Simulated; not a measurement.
**Ca2CuO3: settings compared**

Input:

```yaml
crystal:
  lattice:
    - [0.0, 0.0, 3.230941]
    - [0.0, -3.746464, 0.0]
    - [6.066813, 1.873232, -1.61547]
  atoms:
    - { symbol: Ca, position: [0.65, 0.15, 0.3] }
    - { symbol: Ca, position: [0.35, 0.85, 0.7] }
    - { symbol: Cu, position: [0.0, 0.5, 0.0] }
    - { symbol: O, position: [0.84, 0.34, 0.68] }
    - { symbol: O, position: [0.16, 0.66, 0.32] }
    - { symbol: O, position: [0.0, 0.0, 0.0] }
  symmetry: { tolerance: 0.0003 }
kpoints:
  mp_grid: { grid: [6, 6, 6], shift: [0, 0, 0] }
magnetization:
  spin_polarized: false
scf:
  occupations: { method: fermi_dirac }
hamiltonian:
  pseudopotentials: { kind: paw }
  xc: r2scan
basis:
  ecutwfc: 500
output:
  forces: true
  stress: true
  eigenvalues: true
```

The command:

```bash
dft run input.yaml --threads 1 --pin off --max-ram 2560MiB --backend cpu --events-out ev --progress --plain --runs-dir out
```

Origin of the cell: a database entry, scaled a little.

The smearing width isn't typed, so it takes its default of 0.1 eV.

Output of this run (shortened):

```
Pseudopotentials: kind: paw
Pseudopotential: Ca, paw, valence charge 10, recommended cutoff 500 eV (meta_gga), Ca.paw
Pseudopotential: Cu, paw, valence charge 19, recommended cutoff 500 eV (meta_gga), Cu.paw
Pseudopotential: O, paw, valence charge 6, recommended cutoff 500 eV (meta_gga), O.paw
Functional definition: r2SCAN
  exchange = r2scan_x(k0 = k0, k1 = k1, a1 = a1)
  correlation = r2scan_c
Crystal: 6 atoms, lattice volume = 73.436 Å³
Basis set: ecut = 500 eV, 1865 PW (Γ), exchange–correlation on 96×120×192 points (64 copies of the dense FFT grid, shifted against one another)
Bands: 35, of which v1, the nominal top of the filled ones, is band 29 counted from 1 (28 counted from 0)
Symmetry: 8 space group operations
[… 11 lines left out …]
Initial density: superposition of atomic densities (neutral atoms: chi_scale 0, normalization atom), corrected by the library's trained network
Functional: x = r2scan, c = r2scan; τ floored in thin density (d = 2e-4 eV/Å³)
SCF iter   1: F=—  HF=-11986.821233 eV  Δρ=1.66e-2  dr2=1.56e-1  dr2_τ=1.79e-1
SCF iter   2: F=—  HF=-11986.992086 eV  Δρ=8.97e-3  dr2=3.90e-2  dr2_τ=1.84e-3  defer=62
SCF iter   3: F=—  HF=-11986.983446 eV  Δρ=6.55e-3  dr2=1.87e-2  dr2_τ=9.99e-4  defer=16
SCF iter   4: F=—  HF=-11986.980771 eV  Δρ=2.83e-3  dr2=4.31e-3  dr2_τ=1.60e-4  defer=13
SCF iter   5: F=—  HF=-11986.979987 eV  Δρ=6.14e-4  dr2=1.99e-4  dr2_τ=1.96e-5  defer=13
SCF iter   6: F=—  HF=-11986.980002 eV  Δρ=2.65e-4  dr2=4.45e-5  dr2_τ=4.69e-6  defer=13
SCF iter   7: F=—  HF=-11986.979990 eV  Δρ=4.83e-5  dr2=1.98e-6  dr2_τ=1.54e-7  defer=13
SCF iter   8: F=—  HF=-11986.979991 eV  Δρ=3.04e-5  dr2=4.28e-7  dr2_τ=1.38e-8  defer=13
SCF iter   9: F=-11986.979991 eV  HF=-11986.979991 eV  Δρ=6.14e-6  dr2=2.64e-8  dr2_τ=1.41e-9
SCF 1 converged in 9 iterations: F = -11986.979991 eV  dr2 = 2.64e-8
SCF converged after 9 iterations
Free energy (F): -11986.979991 eV
Harris-Foulkes:  -11986.979991 eV  (|F-HF|=1.73e-8)
Internal energy: -11986.971965 eV  (E = F + TS)
E sigma→0 (E₀):  -11986.975978 eV
Entropy (-TS):   -0.008026 eV (-1.338 meV/atom)
Fermi energy:    10.710848 eV
--- Per-component energies (eV) ---
  E_band       = -698.787781
  E_kinetic    = 1388.431479
  E_local      = -7738.426204  (includes V_loc(G=0)·N_el)
  E_nonlocal   = 661.881449
  E_hartree    = 3243.935673
  E_xc         = -581.725656
  E_vxc        = -835.105227  (∫ρ·V_xc dr)
  E_paw        = -3881.319316  (= ΣΔE_a)
  E_vpaw       = -716.042837  (= ΣTr[D̂ρ^β])
  E_aug_tail   = 0.003192  (compensation charges beyond the density's cutoff)
  E_vtau       = 52.607136  (kinetic-family band-sum trace: ∫τ·v_τ [+ j·A + Jᵃ·Aᵃ] dr)
  E_ewald      = -5078.914321
  E_core_change = -0.838261  (= ΣΔE_core)
  E_smearing   = -0.008026  (= −TS)
  Σ components = -11986.979991   (vs F -11986.979991, Δ=0.00e0)
--- Forces (eV/Å), atoms counted from 1 ---
  atom   1  Ca    -0.135530     0.000000    -0.000000
  atom   2  Ca     0.135530    -0.000000     0.000000
  atom   3  Cu     0.000000     0.000000    -0.000000
  atom   4  O     -0.047963    -0.000000    -0.000000
  atom   5  O      0.047963     0.000000     0.000000
  atom   6  O      0.000000     0.000000    -0.000000
  max |Σ_I F_I| component: 0.0 eV/Å
--- Stress (GPa, compression-positive) ---
        0.596401       0.000000      -0.000000
        0.000000       2.896009      -0.000000
       -0.000000      -0.000000       1.236910
  P = ⅓ Tr σ = 1.5764 GPa (15.764 kbar)
```

The same input was run again with these changes:

1. `basis.ecutwfc` 500 → "22.0 Ry"
2. `kpoints.mp_grid.grid` [6, 6, 6] → [4, 4, 4]; `scf.mixing.algorithm` default → anderson; `scf.mixing.beta` default → 0.05; `scf.mixing.ndim` default → 4
3. `scf.lower_state_search` default → "off"
4. `crystal.lattice` scaled; `scf.max_iter` default → 50

```csv
run,end,SCF iterations,P (GPa),max force component (eV/Å),gap on mesh (eV),moment (μB),ΔE(σ→0) (meV/atom)
base,converged,9,1.58,0.136,–,–,0
1,converged,9,1.39,0.137,–,–,251.61
2,converged,49,1.92,0.149,–,–,17.95
3,converged,9,1.58,0.136,–,–,0.00
4,converged,10,392.30,7.297,–,–,–
```

Energies are compared only where functional, datasets, charge and starting cell are the same.

Not properties of the system: run 1 (too coarse or loose: `basis.ecutwfc` = "22.0 Ry"), run 2 (too coarse or loose: `kpoints.mp_grid.grid` = [4, 4, 4]), run 4 (a lattice far too small).

Caveats of the base run: no moments, though an odd count or open d shells may carry them; the k mesh is coarse if the cell is a metal.

Run 1: the cutoff lies below the datasets' advice.

The base run ran for 16 s on 1 thread of Arm Neoverse V2 (shared host), peak memory 0.55 GiB, from the program's own first density.
